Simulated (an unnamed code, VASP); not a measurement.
# Mn in VASP and in the unnamed code

Contents of INCAR:

```
SYSTEM = Mn
PREC = Accurate ; ENCUT = 520
EDIFF = 1E-6 ; ISMEAR = 0
SIGMA = 0.15 ; LREAL = .FALSE.
LASPH = .TRUE. ; NELM = 100
ALGO = Fast ; ISIF = 2
LWAVE = .FALSE. ; LCHARG = .FALSE.
GGA = PS ; NBANDS = 20
```

Contents of KPOINTS:

```
regular mesh
0
G
  21 21 12
  0 0 0
```

POSCAR

```
Mn
1.0
    2.4836457705      0.0000000000      0.0000000000
   -1.2418228852      2.1509003313      0.0000000000
    0.0000000000      0.0000000000      4.0261950000
Mn
2
Direct
    0.6666666667      0.3333333333      0.7500000000
    0.3333333333      0.6666666667      0.2500000000
```

Input for the unnamed code:

```yaml
crystal:
  lattice:
    - [2.4836457705, 0.0, 0.0]
    - [-1.2418228852, 2.1509003313, 0.0]
    - [0.0, 0.0, 4.026195]
  atoms:
    - { symbol: Mn, position: [0.6666666667, 0.3333333333, 0.75] }
    - { symbol: Mn, position: [0.3333333333, 0.6666666667, 0.25] }
basis:
  ecutwfc: 420
kpoints:
  mp_grid: { grid: [21, 21, 12] }
hamiltonian:
  xc: pbesol
scf:
  occupations: { method: gaussian, width: 0.15 }
output:
  forces: true
  stress: true
  eigenvalues: true
```

This isn't the form of Mn at room conditions, which is a 58-atom cubic cell.

Alike in both runs: task single point; functional PBEsol; k mesh 21 × 21 × 12; occupations gaussian, width 0.15 eV; no spin polarisation.

|  | VASP | unnamed code |
| --- | --- | --- |
| version | VASP 6.6.1 | unnamed code |
| potentials or method | VASP PAW PBE potentials, release 64 (Mn_pv) | scalar-relativistic, plane waves, PAW |
| plane-wave cutoff (eV) | 520 | 420 |
| valence electrons in the cell | 26 | 30 |

```csv
,VASP,unnamed code,unnamed code less VASP
gap on the k mesh at the Fermi level (eV),none,none,-
pressure (GPa),-11.7,-11.6,+0.03
largest component of the traceless stress (GPa),0.71,0.63,-0.084
```

A gap of «none» marks a metal or a gap that the smearing closes. With one functional, cell and mesh, what is left measures potentials, basis and numerics. The two sets of potentials don't hold the same shells in valence.

Caveats: the PAW data sets were made with another functional, which shifts forces and pressure a little (VASP); the run has no spin polarisation. Spin polarisation is off, so any magnetic state and its effect on volume and gap are missing.
